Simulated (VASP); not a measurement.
A run of VASP 6.6.1 is set up as follows.

The input POSCAR:

```
SiRu
1.0
    2.8963197418      0.0000000000      0.0000000000
    0.0000000000      2.8963197418      0.0000000000
    0.0000000000      0.0000000000      2.8963197418
Si Ru
1 1
Direct
    0.5000000000      0.5000000000      0.5000000000
    0.0000000000      0.0000000000      0.0000000000
```

INCAR.step1

```
SYSTEM = SiRu
PREC     = Accurate       ! precision mode
ENCUT    = 520            ! plane-wave cutoff, eV
ISMEAR   = 0              ! smearing method
SIGMA    = 0.1            ! smearing width, eV
LREAL    = .False.        ! projectors in reciprocal space
LASPH    = .True.         ! aspherical terms in the spheres
NELM     = 100            ! most SCF steps
NBANDS   = 16             ! bands
GGA      = PE             ! functional
ALGO     = Normal         ! electronic algorithm
EDIFF    = 1E-4           ! SCF threshold, eV
LWAVE    = .True.         ! write WAVECAR
LCHARG   = .False.        ! write CHGCAR
```

File INCAR.step2:

```
SYSTEM = SiRu
PREC     = Accurate       ! precision mode
ENCUT    = 520            ! plane-wave cutoff, eV
EDIFF    = 1E-6           ! SCF threshold, eV
ISMEAR   = 0              ! smearing method
SIGMA    = 0.1            ! smearing width, eV
LREAL    = .False.        ! projectors in reciprocal space
LASPH    = .True.         ! aspherical terms in the spheres
NELM     = 100            ! most SCF steps
ALGO     = Normal         ! electronic algorithm
ISIF     = 2              ! what is computed and relaxed
LWAVE    = .False.        ! write WAVECAR
LCHARG   = .False.        ! write CHGCAR
METAGGA  = R2SCAN         ! meta-GGA
LMIXTAU  = .True.       
NBANDS   = 16             ! bands
ISTART   = 1
```

KPOINTS

```
regular mesh
0
Gamma
  14 14 14
  0 0 0
```

Potentials or basis: VASP PAW PBE potentials, release 64 (Si, Ru_pv).

Launch:

```bash
$ cat potpaw_PBE.64/Si/POTCAR potpaw_PBE.64/Ru_pv/POTCAR > POTCAR
$ cp INCAR.step1 INCAR
$ mpirun -np 1 vasp_std > vasp.out
$ cp INCAR.step2 INCAR
$ mpirun -np 1 vasp_std > vasp.out
```

(1) What does it give for the band gap on the k mesh?

(2) Estimate the pressure.

## Answers

(1) none (metal or under the smearing width).

(2) 5.9 GPa.

Caveat: the PAW data sets were made with another functional, which shifts forces and pressure a little.

Time and hardware: the r2SCAN single point behind this (2 atoms in its input) took 85 s (wall time) on one MPI rank of AMD EPYC 9R45 (Zen 5). The host was shared, so the time is rough.
